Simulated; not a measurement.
The system is Si.

```
CELL_PARAMETERS angstrom
3.83132 0.00000 0.00000
-1.91566 3.31802 0.00000
0.00000 0.00000 6.33262
ATOMIC_POSITIONS crystal
Si 0.66667 0.33333 0.93699
Si 0.33333 0.66667 0.43699
Si 0.66667 0.33333 0.56301
Si 0.33333 0.66667 0.06301
```

This isn't the form of Si at room conditions, which is diamond.

Base run:

| Item | Value |
| --- | --- |
| Program | unnamed code |
| Functional | r2SCAN |
| Potentials or basis | built-in PAW |
| Cutoff | 500 eV |
| Density cutoff | 2000 eV |
| k mesh | 8 × 8 × 4 |
| Occupations | fermi-dirac, width 0.05 eV |
| Spin | no spin polarisation |

Its results: band gap on the k mesh 0.60 eV, indirect (least direct gap 1.36 eV); pressure 0.2 GPa; largest force 0.004 eV/Å.

The run is repeated on the same cell with these changes: functional from r2SCAN to PBEsol; cutoff from 500 eV to 420 eV; density cutoff from 2000 eV to 1680 eV. What comes out?

Band gap on the k mesh 0.30 eV, indirect (least direct gap 0.95 eV); pressure -0.4 GPa; largest force 0.009 eV/Å.

r2SCAN gives the wider gap, since meta-GGAs in the generalised Kohn-Sham scheme recover part of the derivative discontinuity.

Caveats: the PAW data sets come from PBE, with cores solved anew for the run's functional, which leaves a small shift of forces and pressure.

Not every run made on this cell is shown here.

Wall times with 4 atoms in the input: r2SCAN band structure, 4.6 s on 2 threads of AMD EPYC 7R43 (Zen 3); PBEsol band structure, 6.9 s on one thread of Intel Xeon at 2.3 GHz. The times give a sense of scale, and aren't a controlled comparison. The hosts were shared with other jobs. The program was a development build.
